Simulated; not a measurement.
**Relaxation: SrBiIO$_{2}$**

input.yaml:

```yaml
crystal:
  lattice:
    - [5.834099, 0.0, 0.0]
    - [2.91705, -6.723178, 0.0]
    - [0.0, 0.0, -5.698984]
  atoms:
    - { symbol: I, position: [0.7445, 0.511, 0.75] }
    - { symbol: I, position: [0.2555, 0.489, 0.25] }
    - { symbol: O, position: [0.247, 0.0, 0.0] }
    - { symbol: O, position: [0.753, 0.0, 0.5] }
    - { symbol: O, position: [0.753, 0.0, 0.0] }
    - { symbol: O, position: [0.247, 0.0, 0.5] }
    - { symbol: Sr, position: [0.405, 0.19, 0.75] }
    - { symbol: Sr, position: [0.595, 0.81, 0.25] }
    - { symbol: Bi, position: [0.0739, 0.8522, 0.75] }
    - { symbol: Bi, position: [0.9261, 0.1478, 0.25] }
  symmetry: { tolerance: 0.0003 }
kpoints:
  mp_grid: { grid: [4, 4, 4], shift: [0, 0, 0] }
magnetization:
  spin_polarized: false
scf:
  occupations: { method: fermi_dirac, width: 0.1186 }
  lower_state_search: "off"
hamiltonian:
  pseudopotentials: { kind: paw }
  xc: pbe
basis:
  ecutwfc: 420
  fft_grid_basis: typed
relax:
  max_steps: 60
  cell: { p_target: 5.0 }
  f_tol: 0.03
output:
  forces: true
  stress: true
  eigenvalues: true
  bader: true
  populations: true
  elf: true
  write_potential: true
  volumetric_format: npy
  dos:
    e_range: [-12, 8]
    de: 0.05
    projected: { site_lists: { Bi: [Bi], I: [I], O: [O], Sr: [Sr] } }
  write_density: true
checkpoint:
  read: saved_state
```

Run with:

```bash
dft run input.yaml --threads 2 --pin off --max-ram 2560MiB --backend cpu --events-out ev --progress --plain --runs-dir out
```

Origin of the cell: a database entry, scaled a little.

The saved state is a converged single point of the same cell.

Output (shortened):

```
SCF iter   1: F=—  HF=-49185.223785 eV  Δρ=4.89e-4  dr2=4.16e-4
SCF iter   2: F=—  HF=-49185.224526 eV  Δρ=2.36e-4  dr2=9.86e-5
SCF iter   3: F=—  HF=-49185.224643 eV  Δρ=4.34e-5  dr2=5.51e-6
SCF iter   4: F=—  HF=-49185.224647 eV  Δρ=1.19e-5  dr2=2.41e-7
SCF iter   5: F=-49185.224647 eV  HF=-49185.224647 eV  Δρ=2.31e-6  dr2=1.44e-8
SCF iter   6: F=-49185.224647 eV  HF=-49185.224647 eV  Δρ=7.97e-7  dr2=1.41e-9
relax step   1: F+E_penalty+E_count = -49185.224647 eV  Δ(F+E_penalty+E_count) = +0.000e0 eV  max|allowed force component| = 1.032e0 eV/Å  Δτ_max = 0.0000 Å  P = +3.227 GPa  Ω = 223.535 Å³  ( […]
relax step   2: F+E_penalty+E_count = -49184.819038 eV  Δ(F+E_penalty+E_count) = +4.056e-1 eV  max|allowed force component| = 1.235e0 eV/Å  Δτ_max = 0.1798 Å  P = +4.502 GPa  Ω = 213.512 Å³ […]
relax step   3: F+E_penalty+E_count = -49185.256296 eV  Δ(F+E_penalty+E_count) = -3.165e-2 eV  max|allowed force component| = 1.966e-1 eV/Å  Δτ_max = 0.0590 Å  P = +4.646 GPa  Ω = 216.949 Å³ […]
relax step   4: F+E_penalty+E_count = -49185.197917 eV  Δ(F+E_penalty+E_count) = +5.838e-2 eV  max|allowed force component| = 2.777e-2 eV/Å  Δτ_max = 0.0222 Å  P = +5.007 GPa  Ω = 214.284 Å³ […]
relax step   5: F+E_penalty+E_count = -49185.187673 eV  Δ(F+E_penalty+E_count) = +1.024e-2 eV  max|allowed force component| = 1.599e-2 eV/Å  Δτ_max = 0.0029 Å  P = +5.003 GPa  Ω = 213.904 Å³ […]
relax step   6: F+E_penalty+E_count = -49185.177748 eV  Δ(F+E_penalty+E_count) = +9.925e-3 eV  max|allowed force component| = 1.536e-2 eV/Å  Δτ_max = 0.0000 Å  P = +4.925 GPa  Ω = 213.904 Å³  stress off target by 1.79e-1 GPa […]
relax step   7: F+E_penalty+E_count = -49185.167498 eV  Δ(F+E_penalty+E_count) = +1.025e-2 eV  max|allowed force component| = 2.835e-2 eV/Å  Δτ_max = 0.0038 Å  P = +5.019 GPa  Ω = 213.551 Å³ […]
relax step   8: F+E_penalty+E_count = -49185.166983 eV  Δ(F+E_penalty+E_count) = +5.152e-4 eV  max|allowed force component| = 2.835e-2 eV/Å  Δτ_max = 0.0000 Å  P = +5.016 GPa  Ω = 213.551 Å³  stress off target by 2.77e-2 GPa […]
SCF 8 converged in 6 iterations: F = -49185.166983 eV  dr2 = 4.46e-13
basis re-selected at this cell: Δ(F+E_penalty+E_count) = +5.152e-4 eV, ΔP = -0.003 GPa vs the last step (what re-selecting the basis moved, of the pressure what is left beyond the Pulay corre […]
SCF converged after 6 iterations
Free energy (F): -49185.166983 eV
Harris-Foulkes:  -49185.166983 eV  (|F-HF|=7.28e-12)
Internal energy: -49185.166978 eV  (E = F + TS)
E sigma→0 (E₀):  -49185.166981 eV
Entropy (-TS):   -0.000005 eV (-0.000 meV/atom)
Fermi energy:    9.901797 eV
--- Per-component energies (eV) ---
  E_band       = -987.843376
  E_kinetic    = 2181.616712
  E_local      = -9258.517703  (includes V_loc(G=0)·N_el)
  E_nonlocal   = 1545.607136
  E_hartree    = 3716.796349
  E_xc         = -1206.766654
  E_vxc        = -1254.701763  (∫ρ·V_xc dr)
  E_paw        = -36983.981045  (= ΣΔE_a)
  E_vpaw       = -1635.449250  (= ΣTr[D̂ρ^β])
  E_aug_tail   = 0.008771  (compensation charges beyond the density's cutoff)
  E_ewald      = -9179.930543
  E_smearing   = -0.000005  (= −TS)
  Σ components = -49185.166983   (vs F -49185.166983, Δ=0.00e0)
--- Forces (eV/Å), atoms counted from 1 ---
  atom   1  I      0.000000    -0.000225     0.000000
  atom   2  I     -0.000000     0.000225     0.000000
  atom   3  O      0.005409     0.000000    -0.000000
  atom   4  O     -0.005409    -0.000000     0.000000
  atom   5  O     -0.005409    -0.000000    -0.000000
  atom   6  O      0.005409     0.000000     0.000000
  atom   7  Sr     0.000000    -0.028346     0.000000
  atom   8  Sr    -0.000000     0.028346     0.000000
  atom   9  Bi    -0.000000     0.014836     0.000000
  atom  10  Bi     0.000000    -0.014836     0.000000
  max |Σ_I F_I| component: 5.20e-18 eV/Å
--- Stress (GPa, compression-positive) ---
        5.009940      -0.000000       0.000000
       -0.000000       5.027697       0.000000
        0.000000       0.000000       5.011436
  P = ⅓ Tr σ = 5.0164 GPa (50.164 kbar)
--- Relaxed structure (6 steps of the walk, 5 accepted, 2 SCFs on fresh bases) ---
  F+E_penalty+E_count = -49185.166983 eV   max|allowed force component| = 2.835e-2 eV/Å   (the final SCF, on the basis selected at the relaxed cell)
  cell:  # Å, volume = 213.5509 Å³
    - [5.818117, 2.163e-7, 0.0]
    - [2.909059, -6.412200, 0.0]
    - [0.0, 0.0, -5.724163]
  atoms:
    - { symbol: I, position: [0.745871, 0.508259, 0.750000] }
    - { symbol: I, position: [0.254129, 0.491741, 0.250000] }
    - { symbol: O, position: [0.233792, 2.064e-19, 0.0] }
    - { symbol: O, position: [0.766208, 2.064e-19, 0.500000] }
    - { symbol: O, position: [0.766208, 2.064e-19, 0.0] }
    - { symbol: O, position: [0.233792, 2.064e-19, 0.500000] }
    - { symbol: Sr, position: [0.402273, 0.195454, 0.750000] }
    - { symbol: Sr, position: [0.597727, 0.804546, 0.250000] }
    - { symbol: Bi, position: [0.079426, 0.841148, 0.750000] }
    - { symbol: Bi, position: [0.920574, 0.158852, 0.250000] }
--- Löwdin populations: 10 sites ---
  site symbol       q [e]
     0      I     17.5138
     1      I     17.5138
     2      O      6.9897
     3      O      6.9897
     4      O      6.9897
     5      O      6.9897
     6     Sr      8.3466
     7     Sr      8.3466
     8     Bi     13.7781
     9     Bi     13.7781
  spilling = 0.007077 (of n_electrons = 108.000000)
--- Bader charges: 10 sites ---
  site symbol  charge [e]  shift [e]
     0      I     -0.7145     0.0000
     1      I     -0.7145     0.0000
     2      O     -1.2593     0.0002
     3      O     -1.2593     0.0002
     4      O     -1.2593     0.0002
     5      O     -1.2593     0.0002
     6     Sr      1.5436     0.0002
     7     Sr      1.5436     0.0002
     8     Bi      1.6895     0.0002
     9     Bi      1.6895     0.0002
  estimated error of the sums over rays = 3.5e-4 e
```

Before:

Space group Cmcm (No. 63); the run's cell has a = 5.834 Å, b = 7.329 Å, c = 5.699 Å, α = 90.00°, β = 90.00°, γ = 66.54°. Shortest distances: Bi–O 2.26 Å, O–Sr 2.42 Å, O–O 2.85 Å, Bi–Bi 3.47 Å, I–Sr 3.49 Å.

After:

Space group Cmcm (No. 63); the run's cell has a = 5.818 Å, b = 7.041 Å, c = 5.724 Å, α = 90.00°, β = 90.00°, γ = 65.60°. Shortest distances: Bi–O 2.22 Å, O–Sr 2.45 Å, O–O 2.72 Å, I–Sr 3.44 Å, Bi–Bi 3.51 Å.

| Property | Result |
| --- | --- |
| Enthalpy lowered by | 25.4 meV/atom |
| Volume change | -4.47 % |
| Final pressure | 5.02 GPa |
| Relaxation steps listed | 8 |
| Gap on the mesh | 2.80 eV |

Caveats: no spin-orbit coupling, though heavy elements are present; the relaxation held the start's symmetry, so the end may be a saddle point.

The run took 120 s on 2 threads of Arm Neoverse V2, with other jobs on the host, peak memory 0.69 GiB, from a saved density.
